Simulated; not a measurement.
A run of the program:

Contents of input.yaml:

```yaml
crystal:
  lattice:
    - [2.1534146819, 1.2432745463, 3.5737473948]
    - [-2.1534146819, 1.2432745463, 3.5737473948]
    - [0.0, -2.4865490925, 3.5737473948]
  atoms:
    - { symbol: Sb, position: [0.5, 0.5, 0.5] }
    - { symbol: Sn, position: [0.0, 0.0, 0.0] }
kpoints:
  mp_grid: { grid: [8, 8, 8] }
scf:
  occupations: { method: fermi_dirac, width: 0.05 }
hamiltonian:
  xc: lda
  pseudopotentials: { kind: all_electron, lapw: { basis_error: 0.001 } }
output:
  forces: true
  stress: true
relax:
  f_tol: 0.02
  max_steps: 60
  cell: {}
```

Potentials or basis: all-electron LAPW, scalar-relativistic.

Run with:

```console
$ dft run input.yaml --threads 1 --pin off --max-ram 3072MiB --backend cpu --events-out ev --progress --plain --runs-dir out
```

Hardware: 1 thread of AMD EPYC 9R45 96-Core Processor (Zen 5), with other jobs on the host.

Problem. Estimate the wall time of this run.

Solution. Wall time 19 s on 1 thread of AMD EPYC 9R45 96-Core Processor (Zen 5), on a shared host, peak memory 0.48 GiB. Counts: scf iterations 23, plane waves 411, k points 65, bands 27, ion steps 5.
